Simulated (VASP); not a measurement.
# MgSe (P6_3mc) in VASP: notebook

One crystal, MgSe, is run at these levels: PBE; tasks: single point.

Everything below comes from runs of VASP 6.6.1. Logs are shortened: lines on timing, memory, paths and dates and some standing lists are left out, and cuts for length are marked.

## 1. Starting point

Symmetry: P6_3mc, No. 186, hexagonal system. Conventional cell: a = 4.221 Å, b = 4.221 Å, c = 6.817 Å, α = 90.00°, β = 90.00°, γ = 120.00°. Se (site symmetry 3m) is surrounded by 4 Mg at 2.57 to 2.58 Å. Mg (site symmetry 3m) is surrounded by 4 Se at 2.57 to 2.58 Å.

The cell comes from a database or a generator and needn't be the stable form of this composition.

## 2. Single point, PBE

Contents of INCAR:

```
SYSTEM = MgSe
ADDGRID = .FALSE. ; ALGO = Normal
EDIFF = 1E-6 ; ENCUT = 400
GGA = PE ; ISIF = 2
ISMEAR = 0 ; LASPH = .TRUE.
LCHARG = .FALSE. ; LREAL = .FALSE.
LWAVE = .FALSE. ; NELM = 100
PREC = Accurate ; SIGMA = 0.05
```

Contents of KPOINTS:

```
k-points
0
G
  4 4 2
  0 0 0
```

Contents of POSCAR:

```
MgSe
1.0
    4.2214672133      0.0000000000      0.0000000000
   -2.1107336067      3.6558978480      0.0000000000
    0.0000000000      0.0000000000      6.8167178300
Se Mg
2 2
Direct
    0.3333333333      0.6666666667      0.3766877600
    0.6666666667      0.3333333333      0.8766877600
    0.3333333333      0.6666666667      0.9983122400
    0.6666666667      0.3333333333      0.4983122400
```

Potentials or basis: VASP PAW PBE potentials, release 64 (Se, Mg).

On the command line:

```console
$ cat potpaw_PBE.64/Se/POTCAR potpaw_PBE.64/Mg/POTCAR > POTCAR
$ mpirun -np 1 vasp_std > vasp.out
```

OUTCAR:

```text
SYSTEM = MgSe
   EDIFF = 1E-6
   ENCUT = 400
   GGA = PE
   ISIF = 2
   ISMEAR = 0
   LASPH = .TRUE.
   LREAL = .FALSE.
   NELM = 100
   PREC = Accurate

 Found      8 irreducible k-points:

 Following reciprocal coordinates:
            Coordinates               Weight
  0.000000  0.000000  0.000000      1.000000
  0.250000  0.000000  0.000000      6.000000
  0.500000  0.000000  0.000000      3.000000
  0.250000  0.250000  0.000000      6.000000
  0.000000  0.000000  0.500000      1.000000
  0.250000  0.000000  0.500000      6.000000
   k-points           NKPTS =      8   k-points in BZ     NKDIM =      8   number of bands    NBANDS=     12
   number of dos      NEDOS =    301   number of ions     NIONS =      4
   total plane-waves  NPLWV =  37632
   dimension x,y,z NGX =    28 NGY =   28 NGZ =   48
   dimension x,y,z NGXF=    56 NGYF=   56 NGZF=   96
   ions per type =               2   2
   NGX,Y,Z   is equivalent  to a cutoff of  11.03, 11.03, 11.71 a.u.
   NGXF,Y,Z  is equivalent  to a cutoff of  22.05, 22.05, 23.41 a.u.
 SYSTEM =  MgSe
   PREC   = accura    normal or accurate (medium, high low for compatibility)
   ISTART =      0    job   : 0-new  1-cont  2-samecut
   ICHARG =      2    charge: 1-file 2-atom 10-const
   ISPIN  =      1    spin polarized calculation?
   LNONCOLLINEAR =      F non collinear calculations
   LSORBIT =      F    spin-orbit coupling
   LASPH  =      T    aspherical Exc in radial PAW
   ENCUT  =  400.0 eV  29.40 Ry    5.42 a.u.   6.88  6.88 11.12*2*pi/ulx,y,z
   NELM   =    100;   NELMIN=  2; NELMDL= -5     # of ELM steps
   EDIFF  = 0.1E-05   stopping-criterion for ELM
   LREAL  =      F    real-space projection
   EDIFFG = 0.1E-04   stopping-criterion for IOM
   NSW    =      0    number of steps for IOM
   IBRION =     -1    ionic relax: 0-MD 1-quasi-New 2-CG
   NFREE  =      0    steps in history (QN), initial steepest desc. (CG)
   ISIF   =      2    stress and relaxation
   ISYM   =      2    0-nonsym 1-usesym 2-fastsym
   POTIM  = 0.5000    time-step for ionic-motion
   TEBEG  =    0.0;   TEEND  =   0.0 temperature during run
   PSTRESS=    0.0 pullay stress
   NELECT =      16.0000    total number of electrons
   NUPDOWN=      -1.0000    fix difference up-down
   EMIN   =  10.00;   EMAX   =-10.00  energy-range for DOS
   EFERMI =   0.00;   METHOD = LEGACY
   ISMEAR =     0;   SIGMA  =   0.05  broadening in eV -4-tet -1-fermi 0-gaus
   EFERMI_NEDOS =   21; number of points for ismear=-14 and -15
   IALGO  =     38    algorithm
   IMIX   =      4    mixing-type and parameters
     AMIX     =   0.40;   BMIX     =  1.00
     AMIX_MAG =   1.60;   BMIX_MAG =  1.00
  volume/ion in A,a.u.               =      26.30       177.49
  Fermi-wavevector in a.u.,A,eV,Ry     =   0.873851  1.651338 10.389613  0.763615
  Thomas-Fermi vector in A             =   1.993299
   LORBIT       =      0    0 simple, 1 ext, 2 COOP (PROOUT), +10 PAW based schemes
   GGA     = PE    functional components
   LHFCALC =     F    Hartree Fock is set to
   AEXX    =    0.0000 exact exchange contribution
   IVDW    =     0    specifies the selected vdW correction
   LEPSILON=     F    determine dielectric tensor
   LRPA    =     F    only Hartree local field effects (RPA)
 non-spin polarized calculation
 Gauss-broadening in eV      SIGMA  =   0.05
  energy-cutoff  :      400.00
  volume of cell :      105.20
 maximum number of plane-waves:      1925
 NGX is ok and might be reduce to    28
   NGX = 13   NGY = 13   NGZ = 23

 number of electron      15.9999999 magnetization

 Free energy of the ion-electron system (eV)
  ---------------------------------------------------
  ext. energy  EPLUGINS =         0.00000000
  ---------------------------------------------------
  free energy    TOTEN  =       -15.02977258 eV

  energy without entropy =      -15.02977258  energy(sigma->0) =      -15.02977258

 E-fermi :   0.9877     XC(G=0):  -8.1683

 val. band max:        0.7349853813   @ k =   0.0000   0.0000   0.0000
 cond. band min:       3.3909282729   @ k =   0.0000   0.0000   0.0000
 fundamental gap:      2.6559428915
 Fermi energy:         0.9877113532

 k-point     1 :       0.0000    0.0000    0.0000
  band No.  band energies     occupation
      1     -10.9322      2.00000
      2     -10.3522      2.00000
      3      -2.5191      2.00000
      4       0.2343      2.00000
      5       0.2343      2.00000
      6       0.6741      2.00000
      7       0.6741      2.00000
      8       0.7350      2.00000
      9       3.3909      0.00000
     10       4.6526      0.00000
     11       7.5276      0.00000
     12       7.5276      0.00000

 k-point     2 :       0.2500    0.0000    0.0000
  band No.  band energies     occupation
      1     -10.6982      2.00000
      2     -10.2459      2.00000
      3      -2.0946      2.00000
      4      -1.2147      2.00000
      5      -0.8255      2.00000
      6      -0.1674      2.00000
      7       0.4529      2.00000
      8       0.4979      2.00000
      9       5.0504      0.00000
     10       5.5341      0.00000
     11       6.8137      0.00000
     12       7.4472      0.00000
[... 31 lines left out ...]
 k-point     5 :       0.0000    0.0000    0.5000
  band No.  band energies     occupation
      1     -10.6621      2.00000
      2     -10.6621      2.00000
      3      -1.2742      2.00000
      4      -1.2742      2.00000
      5       0.4454      2.00000
      6       0.4454      2.00000
      7       0.4454      2.00000
      8       0.4454      2.00000
      9       4.9071      0.00000
     10       4.9071      0.00000
     11       7.7086      0.00000
     12       7.7087      0.00000

 k-point     6 :       0.2500    0.0000    0.5000
  band No.  band energies     occupation
      1     -10.4826      2.00000
      2     -10.4826      2.00000
      3      -1.6759      2.00000
      4      -1.6759      2.00000
      5      -0.1976      2.00000
      6      -0.1976      2.00000
      7       0.1379      2.00000
      8       0.1379      2.00000
      9       5.4856      0.00000
     10       5.4856      0.00000
     11       6.8256      0.00000
     12       6.8256      0.00000

 [... further k-points ...]

------------------------ aborting loop because EDIFF is reached ----------------------------------------

  FORCE on cell =-STRESS in cart. coord.  units (eV):
  Direction    XX          YY          ZZ          XY          YZ          ZX
  --------------------------------------------------------------------------------------
  -------------------------------------------------------------------------------------
  Total        0.7704800      0.7704800      0.6417433     -0.0000000      0.0000000      0.0000000
  in kB       11.7338129     11.7338129      9.7732524     -0.0000000      0.0000000      0.0000000
  external PRESSURE =      11.0802927 kB  Pullay stress =       0.0000000 kB

 VOLUME and BASIS-vectors are now :
 -----------------------------------------------------------------------------
  energy-cutoff  :      400.00
  volume of cell :      105.20
      direct lattice vectors                 reciprocal lattice vectors
     4.221467213  0.000000000  0.000000000     0.236884464  0.136765309  0.000000000
    -2.110733607  3.655897848  0.000000000     0.000000000  0.273530619  0.000000000
     0.000000000  0.000000000  6.816717830     0.000000000  0.000000000  0.146698165

 POSITION                                       TOTAL-FORCE (eV/Angst)
 -----------------------------------------------------------------------------------
     -0.00000      2.43727      2.56777        -0.000000     -0.000000      0.010948
      2.11073      1.21863      5.97613        -0.000000      0.000000      0.010948
     -0.00000      2.43727      6.80521         0.000000     -0.000000     -0.010948
      2.11073      1.21863      3.39685        -0.000000      0.000000     -0.010948
 -----------------------------------------------------------------------------------
    total drift:                               -0.000000     -0.000000      0.000066

  FREE ENERGIE OF THE ION-ELECTRON SYSTEM (eV)
  ---------------------------------------------------
  free  energy   TOTEN  =       -15.0297725836 eV

  energy  without entropy=      -15.0297725836  energy(sigma->0) =      -15.02977258
```

stdout:

```text
POSCAR found type information on POSCAR SeMg
 POSCAR found :  2 types and       4 ions
 scaLAPACK will be used
 LDA part: xc-table for (Slater+PW92), standard interpolation
 POSCAR, INCAR and KPOINTS ok, starting setup
 FFT: planning ... GRIDC
 FFT: planning ... GRID_SOFT
 FFT: planning ... GRID
 WAVECAR not read
 entering main loop
```

It took 10 s on 1 thread of Intel Xeon Platinum 8259CL at 2.50GHz (Skylake/Cascade Lake), shared host; peak memory 0.17 GiB.

These settings aren't checked as converged: the numbers below hold their error.

What came out:

* Free energy: -15.0298 eV
* Pressure: 1.1 GPa
* Largest force: 0.011 eV/Å
* Band gap on the k mesh: 2.66 eV, direct

Caveat: the k mesh is coarse (spacing up to 0.46 Å⁻¹), so the values aren't converged.

## 3. Single point, PBE

INCAR is that of step 2.

KPOINTS is that of step 2.

Contents of POSCAR:

```
MgSe
1.0
    4.2214672133      0.0000000000      0.0000000000
   -2.1107336067      3.6558978480      0.0000000000
    0.0000000000      0.0000000000      6.8167178300
Se Mg
2 2
Direct
    0.3398470000      0.6634940000      0.3794540000
    0.6468560000      0.3328800000      0.8660730000
    0.3043360000      0.6573610000      1.0093390000
    0.6773910000      0.3425870000      0.4912820000
```

Potentials or basis: VASP PAW PBE potentials, release 64 (Se, Mg).

On the command line:

```console
$ cat potpaw_PBE.64/Se/POTCAR potpaw_PBE.64/Mg/POTCAR > POTCAR
$ mpirun -np 1 vasp_std > vasp.out
```

OUTCAR:

```text
SYSTEM = MgSe
   EDIFF = 1E-6
   ENCUT = 400
   GGA = PE
   ISIF = 2
   ISMEAR = 0
   LASPH = .TRUE.
   LREAL = .FALSE.
   NELM = 100
   PREC = Accurate

 Found     20 irreducible k-points:

 Following reciprocal coordinates:
            Coordinates               Weight
  0.000000  0.000000  0.000000      1.000000
  0.250000  0.000000  0.000000      2.000000
  0.000000  0.250000  0.000000      2.000000
 -0.250000  0.250000  0.000000      2.000000
  0.500000  0.000000  0.000000      1.000000
  0.000000  0.500000  0.000000      1.000000
   k-points           NKPTS =     20   k-points in BZ     NKDIM =     20   number of bands    NBANDS=     12
   number of dos      NEDOS =    301   number of ions     NIONS =      4
   total plane-waves  NPLWV =  37632
   dimension x,y,z NGX =    28 NGY =   28 NGZ =   48
   dimension x,y,z NGXF=    56 NGYF=   56 NGZF=   96
   ions per type =               2   2
   NGX,Y,Z   is equivalent  to a cutoff of  11.03, 11.03, 11.71 a.u.
   NGXF,Y,Z  is equivalent  to a cutoff of  22.05, 22.05, 23.41 a.u.
 SYSTEM =  MgSe
   PREC   = accura    normal or accurate (medium, high low for compatibility)
   ISTART =      0    job   : 0-new  1-cont  2-samecut
   ICHARG =      2    charge: 1-file 2-atom 10-const
   ISPIN  =      1    spin polarized calculation?
   LNONCOLLINEAR =      F non collinear calculations
   LSORBIT =      F    spin-orbit coupling
   LASPH  =      T    aspherical Exc in radial PAW
   ENCUT  =  400.0 eV  29.40 Ry    5.42 a.u.   6.88  6.88 11.12*2*pi/ulx,y,z
   NELM   =    100;   NELMIN=  2; NELMDL= -5     # of ELM steps
   EDIFF  = 0.1E-05   stopping-criterion for ELM
   LREAL  =      F    real-space projection
   EDIFFG = 0.1E-04   stopping-criterion for IOM
   NSW    =      0    number of steps for IOM
   IBRION =     -1    ionic relax: 0-MD 1-quasi-New 2-CG
   NFREE  =      0    steps in history (QN), initial steepest desc. (CG)
   ISIF   =      2    stress and relaxation
   ISYM   =      2    0-nonsym 1-usesym 2-fastsym
   POTIM  = 0.5000    time-step for ionic-motion
   TEBEG  =    0.0;   TEEND  =   0.0 temperature during run
   PSTRESS=    0.0 pullay stress
   NELECT =      16.0000    total number of electrons
   NUPDOWN=      -1.0000    fix difference up-down
   EMIN   =  10.00;   EMAX   =-10.00  energy-range for DOS
   EFERMI =   0.00;   METHOD = LEGACY
   ISMEAR =     0;   SIGMA  =   0.05  broadening in eV -4-tet -1-fermi 0-gaus
[... 23 lines left out ...]

 Free energy of the ion-electron system (eV)
  ---------------------------------------------------
  ext. energy  EPLUGINS =         0.00000000
  ---------------------------------------------------
  free energy    TOTEN  =       -14.97137265 eV

  energy without entropy =      -14.97137265  energy(sigma->0) =      -14.97137265

 E-fermi :   1.1045     XC(G=0):  -8.1718

 val. band max:        0.8731211369   @ k =   0.0000   0.0000   0.0000
 cond. band min:       3.3540013541   @ k =   0.0000   0.0000   0.0000
 fundamental gap:      2.4808802173
 Fermi energy:         1.1044879302

 k-point     1 :       0.0000    0.0000    0.0000
  band No.  band energies     occupation
      1     -10.9967      2.00000
      2     -10.2766      2.00000
      3      -2.5673      2.00000
      4       0.0938      2.00000
      5       0.1989      2.00000
      6       0.6869      2.00000
      7       0.7693      2.00000
      8       0.8731      2.00000
      9       3.3540      0.00000
     10       4.6951      0.00000
     11       7.4240      0.00000
     12       7.6044      0.00000
[... 61 lines left out ...]
 k-point     6 :       0.0000    0.5000    0.0000
  band No.  band energies     occupation
      1     -10.5145      2.00000
      2     -10.0575      2.00000
      3      -2.3385      2.00000
      4      -1.6353      2.00000
      5      -1.2618      2.00000
      6      -0.5547      2.00000
      7      -0.2252      2.00000
      8       0.3765      2.00000
      9       4.8518      0.00000
     10       5.4059      0.00000
     11       5.8174      0.00000
     12       7.5026      0.00000

 [... further k-points ...]

------------------------ aborting loop because EDIFF is reached ----------------------------------------

  FORCE on cell =-STRESS in cart. coord.  units (eV):
  Direction    XX          YY          ZZ          XY          YZ          ZX
  --------------------------------------------------------------------------------------
  -------------------------------------------------------------------------------------
  Total        0.9170397      0.2234319      1.1189564     -0.0937591     -0.0615823      0.1007437
  in kB       13.9658042      3.4026948     17.0408382     -1.4278779     -0.9378501      1.5342484
  external PRESSURE =      11.4697791 kB  Pullay stress =       0.0000000 kB

 VOLUME and BASIS-vectors are now :
 -----------------------------------------------------------------------------
  energy-cutoff  :      400.00
  volume of cell :      105.20
      direct lattice vectors                 reciprocal lattice vectors
     4.221467213  0.000000000  0.000000000     0.236884464  0.136765309  0.000000000
    -2.110733607  3.655897848  0.000000000     0.000000000  0.273530619  0.000000000
     0.000000000  0.000000000  6.816717830     0.000000000  0.000000000  0.146698165

 POSITION                                       TOTAL-FORCE (eV/Angst)
 -----------------------------------------------------------------------------------
      0.03419      2.42567      2.58663        -0.098053      0.230349     -0.056538
      2.02806      1.21698      5.90378        -0.040956     -0.115468      0.498417
     -0.10277      2.40324      0.06366         0.099900      0.120944     -0.624769
      2.13647      1.25246      3.34893         0.039109     -0.235825      0.182890
 -----------------------------------------------------------------------------------
    total drift:                                0.000043     -0.000080     -0.000050

  FREE ENERGIE OF THE ION-ELECTRON SYSTEM (eV)
  ---------------------------------------------------
  free  energy   TOTEN  =       -14.9713726515 eV

  energy  without entropy=      -14.9713726515  energy(sigma->0) =      -14.97137265
```

OSZICAR:

```text
N       E                     dE             d eps       ncg     rms          rms(c)
DAV:   1     0.591168065901E+02    0.59117E+02   -0.51319E+03   480   0.863E+02
DAV:   2    -0.106475249729E+02   -0.69764E+02   -0.65241E+02   704   0.139E+02
DAV:   3    -0.156273147314E+02   -0.49798E+01   -0.49570E+01   592   0.449E+01
DAV:   4    -0.156863572037E+02   -0.59042E-01   -0.59011E-01   580   0.588E+00
DAV:   5    -0.156870640210E+02   -0.70682E-03   -0.70673E-03   592   0.658E-01    0.426E+00
DAV:   6    -0.150323018702E+02    0.65476E+00   -0.11664E+00   500   0.538E+00    0.268E+00
DAV:   7    -0.149597551702E+02    0.72547E-01   -0.42681E-01   560   0.335E+00    0.137E+00
DAV:   8    -0.149707817891E+02   -0.11027E-01   -0.17943E-02   548   0.101E+00    0.261E-01
DAV:   9    -0.149707777689E+02    0.40202E-05   -0.52155E-04   576   0.161E-01    0.169E-01
DAV:  10    -0.149711797718E+02   -0.40200E-03   -0.52901E-04   540   0.138E-01    0.501E-02
DAV:  11    -0.149713668309E+02   -0.18706E-03   -0.21955E-04   512   0.105E-01    0.252E-02
DAV:  12    -0.149713719802E+02   -0.51493E-05   -0.31203E-05   592   0.346E-02    0.118E-02
DAV:  13    -0.149713726515E+02   -0.67133E-06   -0.21941E-06   532   0.102E-02
   1 F= -.14971373E+02 E0= -.14971373E+02  d E =-.442618E-12
```

stdout:

```text
POSCAR found type information on POSCAR SeMg
 POSCAR found :  2 types and       4 ions
 scaLAPACK will be used
 LDA part: xc-table for (Slater+PW92), standard interpolation
 POSCAR, INCAR and KPOINTS ok, starting setup
 FFT: planning ... GRIDC
 FFT: planning ... GRID_SOFT
 FFT: planning ... GRID
 WAVECAR not read
 entering main loop
```

Run time: 17 s. Hardware: 1 thread of Intel Xeon Platinum 8259CL at 2.50GHz (Skylake/Cascade Lake), shared host; peak memory 0.18 GiB.

The run converged, but some of its settings lie outside the range that counts as converged, so its numbers aren't taken as properties of the crystal.

Results:

- Free energy: -14.9714 eV
- Pressure: 1.1 GPa
- Largest force: 0.644 eV/Å
- Band gap on the k mesh: 2.48 eV, direct

Caveat: the k mesh is coarse (spacing up to 0.46 Å⁻¹), so the values aren't converged.

## 4. The reference run

An earlier run on the cell as given: functional PBE; potentials or basis VASP PAW PBE potentials, release 64 (Se, Mg); cutoff 520 eV; k mesh 7 × 7 × 4; occupations fermi-dirac, width 0.05 eV; no spin polarisation.

* Pressure: 1.1 GPa
* Largest force: 0.010 eV/Å
* Band gap on the k mesh: 2.66 eV, direct
